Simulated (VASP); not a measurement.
VASP 6.6.1, PBE single-point calculation, CuCl (strained database structure)

INCAR

```
LASPH = .TRUE.
GGA = PE
NSW = 0
ENCUT = 520
LWAVE = .FALSE.
NBANDS = 16
IBRION = -1
LELF = .TRUE.
NELM = 120
PREC = Accurate
EDIFF = 1E-7
SIGMA = 0.02
LCHARG = .TRUE.
ISIF = 2
ISMEAR = -1
LREAL = .FALSE.
```

KPOINTS

```
KPOINTS created by Atomic Simulation Environment
0
Gamma
8 8 8
0 0 0
```

KPOINTS_OPT

```
special points
6
Reciprocal
0.0000000000 0.0000000000 0.0000000000 1
0.4999999990 0.4999681967 -0.0000318023 1
0.6249920489 0.6249522960 0.2499602471 1
0.7499761490 0.3749284471 0.3749522981 1
0.4999840994 0.4999522971 0.4999681977 1
0.7499840988 0.4999363964 0.2499522976 1
```

POSCAR

```
Cu Cl
 1.0000000000000000
     1.9232029003836533    1.1103617122261045    3.1402775762058930
    -1.9232029003836533    1.1103617122261045    3.1402775762058930
     0.0000000000000000   -2.2207234245022089    3.1402775761882138
 Cu  Cl
   1   1
Cartesian
  0.0000000000000001 -0.0000000000495743  9.3406438957786566
 -0.0000000000000000 -0.0000000000120755  2.2752428585851430
```

VASP ran with the recommended PBE PAW datasets (18 valence electrons in the cell).

Command

```
mpirun -np 1 vasp_std
```

OSZICAR

```
N       E                     dE             d eps       ncg     rms          rms(c)
DAV:   1     0.116150431613E+03    0.11615E+03   -0.84935E+03  2088   0.140E+03
DAV:   2     0.316165453599E+01   -0.11299E+03   -0.10277E+03  2256   0.267E+02
DAV:   3    -0.630477868929E+01   -0.94664E+01   -0.93154E+01  2784   0.791E+01
DAV:   4    -0.653812437586E+01   -0.23335E+00   -0.23317E+00  2392   0.121E+01
DAV:   5    -0.654682667935E+01   -0.87023E-02   -0.87017E-02  2984   0.257E+00    0.515E+00
DAV:   6    -0.641660864220E+01    0.13022E+00   -0.13268E+00  2464   0.307E+01    0.304E+00
DAV:   7    -0.634424397748E+01    0.72365E-01   -0.43049E-01  2184   0.169E+01    0.183E+00
DAV:   8    -0.634255535092E+01    0.16886E-02   -0.12751E-02  3352   0.118E+00    0.671E-01
DAV:   9    -0.634252595783E+01    0.29393E-04   -0.28208E-03  2848   0.132E+00    0.633E-02
DAV:  10    -0.634257785231E+01   -0.51894E-04   -0.40816E-04  3376   0.386E-01    0.322E-02
DAV:  11    -0.634263197226E+01   -0.54120E-04   -0.92138E-05  2568   0.108E-01    0.130E-02
DAV:  12    -0.634263068535E+01    0.12869E-05   -0.39622E-06  3256   0.280E-02    0.757E-03
DAV:  13    -0.634263090322E+01   -0.21787E-06   -0.15270E-06  3176   0.170E-02    0.325E-03
DAV:  14    -0.634263093945E+01   -0.36229E-07   -0.99687E-08  2256   0.689E-03
   1 F= -.63426309E+01 E0= -.63426309E+01  d E =-.102503E-07
       N       E                     dE             ncg
DAV:   1     0.224870521919E+04   -0.26251E+04      192
DAV:   2     0.157731836316E+04   -0.67139E+03      216
DAV:   3     0.152287033120E+04   -0.54448E+02      240
DAV:   4     0.152160359321E+04   -0.12667E+01      232
DAV:   5     0.152155323950E+04   -0.50354E-01      296
DAV:   6     0.152155214357E+04   -0.10959E-02      240
DAV:   7     0.152155211758E+04   -0.25992E-04      296
DAV:   8     0.152155211752E+04   -0.59646E-07      192
```

From OUTCAR

```
k-points           NKPTS =     65   k-points in BZ     NKDIM =     65   number of bands    NBANDS=     16

   NELECT =      18.0000    total number of electrons

   dimension x,y,z NGX =    30 NGY =   30 NGZ =   30
   dimension x,y,z NGXF=    60 NGYF=   60 NGZF=   60

  energy-cutoff  :      520.00
  volume of cell :       40.24
      direct lattice vectors                 reciprocal lattice vectors
     1.923202900  1.110361712  3.140277576     0.259982969  0.150101237  0.106147729
    -1.923202900  1.110361712  3.140277576    -0.259982969  0.150101237  0.106147729
     0.000000000 -2.220723425  3.140277576     0.000000000 -0.300202474  0.106147729

 k-points in reciprocal lattice and weights: KPOINTS created by Atomic Simulation Env
   0.00000000  0.00000000  0.00000000       0.002
   0.12500000 -0.00000000  0.00000000       0.012
   0.25000000 -0.00000000  0.00000000       0.012
   0.37500000 -0.00000000  0.00000000       0.012
   0.50000000 -0.00000000  0.00000000       0.006
   0.12500000  0.12500000  0.00000000       0.012
   0.25000000  0.12500000  0.00000000       0.023
   0.37500000  0.12500000  0.00000000       0.023
   ...

 E-fermi :   4.0129

 k-point     1 :       0.0000    0.0000    0.0000
  band No.  band energies     occupation
      1     -13.2159      2.00000
      2      -1.1285      2.00000
      3      -1.1285      2.00000
      4      -1.1278      2.00000
      5       2.3108      2.00000
      6       2.3108      2.00000
      7       3.7416      2.00000
      8       3.7418      2.00000
      9       3.7418      2.00000
     10       4.2586      0.00001
     11      10.4927      0.00000
     12      10.4927      0.00000
     13      10.4940      0.00000
     14      15.4443      0.00000
     15      15.4443      0.00000
     16      16.3470      0.00000

 k-point     2 :       0.1250   -0.0000    0.0000
  band No.  band energies     occupation
      1     -13.1570      2.00000
      2      -1.4264      2.00000
      3      -1.1250      2.00000
      4      -1.1244      2.00000
      5       2.3023      2.00000
      6       2.3023      2.00000
      7       3.3842      2.00000
      8       3.6720      2.00000
      9       3.6721      2.00000
     10       4.9129      0.00000
     11      10.1363      0.00000
     12      10.6889      0.00000
     13      10.6899      0.00000
     14      14.9085      0.00000
     15      14.9088      0.00000
     16      16.8257      0.00000

 k-point     3 :       0.2500   -0.0000    0.0000
  band No.  band energies     occupation
      1     -13.0095      2.00000
      2      -2.0488      2.00000
      3      -1.1189      2.00000
      4      -1.1184      2.00000
      5       2.3029      2.00000
      6       2.3029      2.00000
      7       2.9360      2.00000
      8       3.4968      2.00000
      9       3.4969      2.00000
     10       5.9051      0.00000
     11       9.7828      0.00000
     12      10.9868      0.00000
     13      10.9872      0.00000
     14      14.6830      0.00000
     15      14.6839      0.00000
     16      15.9922      0.00000

 k-point     4 :       0.3750   -0.0000    0.0000
  band No.  band energies     occupation
      1     -12.8538      2.00000
      2      -2.5890      2.00000
      3      -1.1162      2.00000
      4      -1.1159      2.00000
      5       2.3441      2.00000
      6       2.3442      2.00000
      7       2.5727      2.00000
      8       3.2980      2.00000
      9       3.2983      2.00000
     10       6.4941      0.00000
     11      10.1076      0.00000
     12      10.9836      0.00000
     13      10.9837      0.00000
     14      15.5541      0.00000
     15      15.6157      0.00000
     16      15.6172      0.00000

 k-point     5 :       0.5000   -0.0000    0.0000
  band No.  band energies     occupation
      1     -12.7866      2.00000
      2      -2.7978      2.00000
      3      -1.1162      2.00000
      4      -1.1159      2.00000
      5       2.3798      2.00000
      6       2.3799      2.00000
      7       2.4313      2.00000
      8       3.2013      2.00000
      9       3.2017      2.00000
     10       6.6177      0.00000
     11      10.4755      0.00000
     12      10.9158      0.00000
     13      10.9161      0.00000
     14      15.6245      0.00000
     15      16.7571      0.00000
     16      16.7588      0.00000

 k-point     6 :       0.1250    0.1250    0.0000
  band No.  band energies     occupation
      1     -13.1374      2.00000
      2      -1.4628      2.00000
      3      -1.1499      2.00000
      4      -1.1495      2.00000
      5       2.2574      2.00000
      6       2.3371      2.00000
      7       3.4450      2.00000
      8       3.5604      2.00000
      9       3.5605      2.00000
     10       5.1304      0.00000
     11       9.8201      0.00000
     12      10.8885      0.00000
     13      10.8892      0.00000
     14      13.8789      0.00000
     15      15.5811      0.00000
     16      17.5936      0.00000

 k-point     7 :       0.2500    0.1250    0.0000
  band No.  band energies     occupation
      1     -13.0195      2.00000
      2      -1.9138      2.00000
      3      -1.1677      2.00000
      4      -1.1620      2.00000
      5       2.2224      2.00000
      6       2.3587      2.00000
      7       3.0758      2.00000
      8       3.3691      2.00000
      9       3.4577      2.00000
     10       6.0061      0.00000
     11       9.4142      0.00000
     12      11.0520      0.00000
     13      11.2981      0.00000
     14      13.4028      0.00000
     15      15.5273      0.00000
     16      17.4733      0.00000

 k-point     8 :       0.3750    0.1250    0.0000
  band No.  band energies     occupation
      1     -12.8657      2.00000
      2      -2.4106      2.00000
      3      -1.2241      2.00000
      4      -1.1577      2.00000
      5       2.2475      2.00000
      6       2.3868      2.00000
      7       2.6552      2.00000
      8       3.1875      2.00000
      9       3.2849      2.00000
     10       6.8094      0.00000
     11       9.5534      0.00000
     12      10.7939      0.00000
     13      11.4129      0.00000
     14      14.2657      0.00000
     15      16.1273      0.00000
     16      16.8054      0.00000

 k-point     9 :       0.5000    0.1250    0.0000
  band No.  band energies     occupation
      1     -12.7675      2.00000
      2      -2.6839      2.00000
      3      -1.2961      2.00000
      4      -1.1379      2.00000
      5       2.2979      2.00000
      6       2.3862      2.00000
      7       2.4516      2.00000
      8       3.1021      2.00000
      9       3.1277      2.00000
     10       7.0950      0.00000
     11       9.8447      0.00000
     12      10.9601      0.00000
     13      11.2783      0.00000
     14      15.3939      0.00000
     15      16.7804      0.00000
     16      16.9107      0.00000

 k-point    10 :      -0.3750    0.1250   -0.0000
  band No.  band energies     occupation
      1     -12.7898      2.00000
      2      -2.6155      2.00000
      3      -1.3281      2.00000
      4      -1.1109      2.00000
      5       2.3159      2.00000
      6       2.3463      2.00000
      7       2.5086      2.00000
      8       3.0342      2.00000
      9       3.2565      2.00000
     10       7.0686      0.00000
     11       9.9427      0.00000
     12      10.7480      0.00000
     13      11.2207      0.00000
     14      15.2915      0.00000
     15      16.2854      0.00000
     16      17.0168      0.00000

 k-point    11 :      -0.2500    0.1250   -0.0000
  band No.  band energies     occupation
      1     -12.9173      2.00000
      2      -2.2441      2.00000
      3      -1.2924      2.00000
      4      -1.0940      2.00000
      5       2.2560      2.00000
      6       2.3624      2.00000
      7       2.7836      2.00000
      8       3.1365      2.00000
      9       3.4705      2.00000
     10       6.6121      0.00000
     11       9.7385      0.00000
     12      10.6388      0.00000
     13      11.2030      0.00000
     14      14.0621      0.00000
     15      15.7848      0.00000
     16      17.0059      0.00000

 k-point    12 :      -0.1250    0.1250    0.0000
  band No.  band energies     occupation
      1     -13.0684      2.00000
      2      -1.7565      2.00000
      3      -1.2037      2.00000
      4      -1.1003      2.00000
      5       2.2601      2.00000
      6       2.3313      2.00000
      7       3.1825      2.00000
      8       3.3632      2.00000
      9       3.6381      2.00000
     10       5.6508      0.00000
     11       9.7953      0.00000
     12      10.8619      0.00000
     13      10.9173      0.00000
     14      14.0402      0.00000
     15      15.0310      0.00000
     16      17.7561      0.00000

 ...

  Total       -0.0758292     -0.0758292     -0.0750213      0.0000000     -0.0000000      0.0000000
  in kB       -3.0195203     -3.0195203     -2.9873509      0.0000000     -0.0000000      0.0000000
  external PRESSURE =      -3.0087972 kB  Pullay stress =       0.0000000 kB

 POSITION                                       TOTAL-FORCE (eV/Angst)
 -----------------------------------------------------------------------------------
      0.00000     -0.00000      9.34064         0.000000      0.000000     -0.000033
      0.00000     -0.00000      2.27524         0.000000     -0.000000      0.000033
 -----------------------------------------------------------------------------------
    total drift:                                0.000000      0.000000     -0.000059

  FREE ENERGIE OF THE ION-ELECTRON SYSTEM (eV)
  ---------------------------------------------------
  free  energy   TOTEN  =        -6.3426309394 eV

  energy  without entropy=       -6.3426309292  energy(sigma->0) =       -6.34263093
```

```yaml
gap_between_bands_v_and_c: 0.52 eV
least_direct_gap: 0.52 eV
pressure: -0.3 GPa
```

Band v is the last that the valence electrons fill when counted band by band, and c is the next.

The run took about 57 s on one core of a shared host (Intel Xeon Platinum 8488C) and held 0.22 GiB at most.
